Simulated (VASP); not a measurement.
# BeS: thermal conductivity by Green and Kubo

BeS, F-43m (no. 216), 216 atoms in the cell. PBE, molecular dynamics; PAW potentials S, Be (PBE set).

Ensemble: NVE; Target temperature (K): 400; Forces from: machine-learned force field; Force field trained on: 32 atoms, 2x2x2 mesh.

## Input

INCAR.step1:
```
SYSTEM = BeS
IBRION = 0
ISIF = 2
ISYM = 0
LANGEVIN_GAMMA = 10 10
MDALGO = 3
ML_LMLFF = .True.
ML_MODE = run
ML_OUTBLOCK = 10
NSW = 4000
POTIM = 1.0
RANDOM_SEED = 848719 0 0
TEBEG = 400
TEEND = 400
```

INCAR.step2:
```
SYSTEM = BeS
ANDERSEN_PROB = 0.0
IBRION = 0
ISIF = 2
ISYM = 0
MDALGO = 1
ML_LHEAT = .True.
ML_LMLFF = .True.
ML_MODE = run
ML_OUTBLOCK = 4
NSW = 60000
POTIM = 1.0
RANDOM_SEED = 848719 0 0
TEBEG = 400
TEEND = 400
```

KPOINTS:
```
k-points
0
Gamma
  1 1 1
```

POSCAR.step1:
```
BeS
1.0
   14.5500000000      0.0000000000      0.0000000000
    0.0000000000     14.5500000000      0.0000000000
    0.0000000000      0.0000000000     14.5500000000
S Be
108 108
Direct
    0.0833333333      0.0833333333      0.0833333333
    0.0833333333      0.0833333333      0.4166666667
    0.0833333333      0.0833333333      0.7500000000
    0.0833333333      0.4166666667      0.0833333333
    0.0833333333      0.4166666667      0.4166666667
    0.0833333333      0.4166666667      0.7500000000
    0.0833333333      0.7500000000      0.0833333333
    0.0833333333      0.7500000000      0.4166666667
    0.0833333333      0.7500000000      0.7500000000
    0.4166666667      0.0833333333      0.0833333333
    0.4166666667      0.0833333333      0.4166666667
    0.4166666667      0.0833333333      0.7500000000
    0.4166666667      0.4166666667      0.0833333333
    0.4166666667      0.4166666667      0.4166666667
    0.4166666667      0.4166666667      0.7500000000
    0.4166666667      0.7500000000      0.0833333333
    0.4166666667      0.7500000000      0.4166666667
    0.4166666667      0.7500000000      0.7500000000
    0.7500000000      0.0833333333      0.0833333333
    0.7500000000      0.0833333333      0.4166666667
    0.7500000000      0.0833333333      0.7500000000
    0.7500000000      0.4166666667      0.0833333333
    0.7500000000      0.4166666667      0.4166666667
    0.7500000000      0.4166666667      0.7500000000
    0.7500000000      0.7500000000      0.0833333333
    0.7500000000      0.7500000000      0.4166666667
    0.7500000000      0.7500000000      0.7500000000
    0.0833333333      0.2500000000      0.2500000000
    0.0833333333      0.2500000000      0.5833333333
    0.0833333333      0.2500000000      0.9166666667
    0.0833333333      0.5833333333      0.2500000000
    0.0833333333      0.5833333333      0.5833333333
    0.0833333333      0.5833333333      0.9166666667
    0.0833333333      0.9166666667      0.2500000000
    0.0833333333      0.9166666667      0.5833333333
    0.0833333333      0.9166666667      0.9166666667
    0.4166666667      0.2500000000      0.2500000000
    0.4166666667      0.2500000000      0.5833333333
    0.4166666667      0.2500000000      0.9166666667
    0.4166666667      0.5833333333      0.2500000000
    0.4166666667      0.5833333333      0.5833333333
    0.4166666667      0.5833333333      0.9166666667
    0.4166666667      0.9166666667      0.2500000000
    0.4166666667      0.9166666667      0.5833333333
    0.4166666667      0.9166666667      0.9166666667
    0.7500000000      0.2500000000      0.2500000000
    0.7500000000      0.2500000000      0.5833333333
    0.7500000000      0.2500000000      0.9166666667
    0.7500000000      0.5833333333      0.2500000000
    0.7500000000      0.5833333333      0.5833333333
    0.7500000000      0.5833333333      0.9166666667
    0.7500000000      0.9166666667      0.2500000000
    0.7500000000      0.9166666667      0.5833333333
    0.7500000000      0.9166666667      0.9166666667
    0.2500000000      0.0833333333      0.2500000000
    0.2500000000      0.0833333333      0.5833333333
    0.2500000000      0.0833333333      0.9166666667
    0.2500000000      0.4166666667      0.2500000000
    0.2500000000      0.4166666667      0.5833333333
    0.2500000000      0.4166666667      0.9166666667
    0.2500000000      0.7500000000      0.2500000000
    0.2500000000      0.7500000000      0.5833333333
    0.2500000000      0.7500000000      0.9166666667
    0.5833333333      0.0833333333      0.2500000000
    0.5833333333      0.0833333333      0.5833333333
    0.5833333333      0.0833333333      0.9166666667
    0.5833333333      0.4166666667      0.2500000000
    0.5833333333      0.4166666667      0.5833333333
    0.5833333333      0.4166666667      0.9166666667
[... 95 lines left out ...]
    0.1666666667      0.0000000000      0.8333333333
    0.1666666667      0.3333333333      0.1666666667
    0.1666666667      0.3333333333      0.5000000000
    0.1666666667      0.3333333333      0.8333333333
    0.1666666667      0.6666666667      0.1666666667
    0.1666666667      0.6666666667      0.5000000000
    0.1666666667      0.6666666667      0.8333333333
    0.5000000000      0.0000000000      0.1666666667
    0.5000000000      0.0000000000      0.5000000000
    0.5000000000      0.0000000000      0.8333333333
    0.5000000000      0.3333333333      0.1666666667
    0.5000000000      0.3333333333      0.5000000000
    0.5000000000      0.3333333333      0.8333333333
    0.5000000000      0.6666666667      0.1666666667
    0.5000000000      0.6666666667      0.5000000000
    0.5000000000      0.6666666667      0.8333333333
    0.8333333333      0.0000000000      0.1666666667
    0.8333333333      0.0000000000      0.5000000000
    0.8333333333      0.0000000000      0.8333333333
    0.8333333333      0.3333333333      0.1666666667
    0.8333333333      0.3333333333      0.5000000000
    0.8333333333      0.3333333333      0.8333333333
    0.8333333333      0.6666666667      0.1666666667
    0.8333333333      0.6666666667      0.5000000000
    0.8333333333      0.6666666667      0.8333333333
    0.1666666667      0.1666666667      0.0000000000
    0.1666666667      0.1666666667      0.3333333333
    0.1666666667      0.1666666667      0.6666666667
    0.1666666667      0.5000000000      0.0000000000
    0.1666666667      0.5000000000      0.3333333333
    0.1666666667      0.5000000000      0.6666666667
    0.1666666667      0.8333333333      0.0000000000
    0.1666666667      0.8333333333      0.3333333333
    0.1666666667      0.8333333333      0.6666666667
    0.5000000000      0.1666666667      0.0000000000
    0.5000000000      0.1666666667      0.3333333333
    0.5000000000      0.1666666667      0.6666666667
    0.5000000000      0.5000000000      0.0000000000
    0.5000000000      0.5000000000      0.3333333333
    0.5000000000      0.5000000000      0.6666666667
    0.5000000000      0.8333333333      0.0000000000
    0.5000000000      0.8333333333      0.3333333333
    0.5000000000      0.8333333333      0.6666666667
    0.8333333333      0.1666666667      0.0000000000
    0.8333333333      0.1666666667      0.3333333333
    0.8333333333      0.1666666667      0.6666666667
    0.8333333333      0.5000000000      0.0000000000
    0.8333333333      0.5000000000      0.3333333333
    0.8333333333      0.5000000000      0.6666666667
    0.8333333333      0.8333333333      0.0000000000
    0.8333333333      0.8333333333      0.3333333333
    0.8333333333      0.8333333333      0.6666666667
```

Commands (each step's output is kept before the next begins):
```
cat potpaw_PBE.64/S/POTCAR potpaw_PBE.64/Be/POTCAR > POTCAR
cp ../ML_FF ML_FF
cp INCAR.step1 INCAR
cp POSCAR.step1 POSCAR
mpirun -np 8 vasp_std > vasp.out
cp CONTCAR POSCAR
cp ../ML_FF ML_FF
cp INCAR.step2 INCAR
mpirun -np 8 vasp_std > vasp.out
```

## Result

- Thermal conductivity (W/(m K)): 29.16
- Spread over the three directions (W/(m K)): 14.97
- Mean temperature (K): 407

Running integral:

| Time (fs) | Conductivity (W/(m K)) |
|---|---|
| 0 | 0.00 |
| 1532 | 3.94 |
| 3060 | 17.98 |
| 4592 | 12.59 |
| 6120 | 27.90 |
| 7652 | 23.21 |
| 9180 | 28.79 |
| 10712 | 29.84 |
| 12240 | 27.57 |
| 13772 | 32.87 |

ML_HEAT:
```
NSTEP=         4 QXYZ=  0.24028425E+00  0.94335523E-01 -0.18600619E+00
 NSTEP=         8 QXYZ=  0.21834798E+00  0.13984195E+00 -0.19154210E+00
 NSTEP=        12 QXYZ=  0.15788017E+00  0.16366722E+00 -0.16163933E+00
 NSTEP=        16 QXYZ=  0.82824954E-01  0.17163788E+00 -0.97985116E-01
 NSTEP=        20 QXYZ=  0.77229663E-02  0.15308261E+00 -0.19854557E-01
 NSTEP=        24 QXYZ= -0.65825238E-01  0.99078114E-01  0.57404617E-01
 NSTEP=        28 QXYZ= -0.12711817E+00  0.27401962E-01  0.12866795E+00
 NSTEP=        32 QXYZ= -0.15775683E+00 -0.30732961E-01  0.19121611E+00
 NSTEP=        36 QXYZ= -0.14667433E+00 -0.65482461E-01  0.23332608E+00
 NSTEP=        40 QXYZ= -0.10420878E+00 -0.81597556E-01  0.24129479E+00
 NSTEP=        44 QXYZ= -0.57987274E-01 -0.76086359E-01  0.21468716E+00
 NSTEP=        48 QXYZ= -0.22025653E-01 -0.47690292E-01  0.15825739E+00
[... further steps ...]
```

Limits: the forces come from a machine-learned force field (ML_FF) trained on 32 atoms, 2x2x2 mesh in a run that isn't shown, not from a calculation at each step; one short run of one cell: the integral has hardly settled, and the value can be off by half or more.

VASP 6.6.1 took 527 s on 8 cores (Intel Xeon Platinum 8488C (Sapphire Rapids)), a shared host.
